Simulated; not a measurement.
# KI across functionals

```
K I
1.0
     0.00000    3.52455    3.52455
     3.52455    0.00000    3.52455
     3.52455    3.52455    0.00000
K I
1 1
Direct
  0.00000 0.00000 0.00000
  0.50000 0.50000 0.50000
```

Atom numbers follow the list: K1, I2.

The conventional cell has a = 7.049 Å, b = 7.049 Å, c = 7.049 Å, α = 90.00°, β = 90.00°, γ = 90.00°. K (atom 1) has 6 I at 3.52 Å as nearest neighbours. I (atom 2) is surrounded by 6 K at 3.52 Å.

The cell is COD entry 9009735, as deposited and not checked against the literature; nothing was relaxed.

No spin–orbit coupling, which matters for the heavy atoms here.

One fixed cell is solved with several functionals by LAPW (all electrons), scalar-relativistically. A positive pressure means that the functional wants a larger cell.

Sampling and basis: a Γ-centred 8×8×8 k mesh, Fermi–Dirac smearing of 0.01 eV, basis error target 1 meV/atom, no spin polarisation.

| setting | P (GPa) | gap over the k mesh and a high-symmetry path (eV) | lowest level at Γ above −25 eV, from the valence-band top or, without a gap, the Fermi level (eV) |
| --- | --- | --- | --- |
| PBE | 0.68 | ? | -11.97 |
| LDA | -1.25 | ? | -11.86 |
| PBEsol | -0.21 | 3.83 | -11.86 |
| r²SCAN | 0.23 | 4.63 | -12.31 |

Q: What belongs in the row "LDA", column "gap over the k mesh and a high-symmetry path (eV)"?

A: 3.62.

Q: Give the missing entry: row "PBE", column "gap over the k mesh and a high-symmetry path (eV)".

A: 3.98.

Time and hardware: 4 timed runs behind this (inputs of 2 atoms) needed 5.3 to 7.1 s of wall time each, on one thread of Arm Neoverse V2 (where recorded). Launch command of the longest: `dft run input.yaml --threads 1 --pin off --max-ram 2048MiB --backend cpu --events-out ev --progress --plain --runs-dir out`. Some hosts were shared with other jobs. The program was a development build.
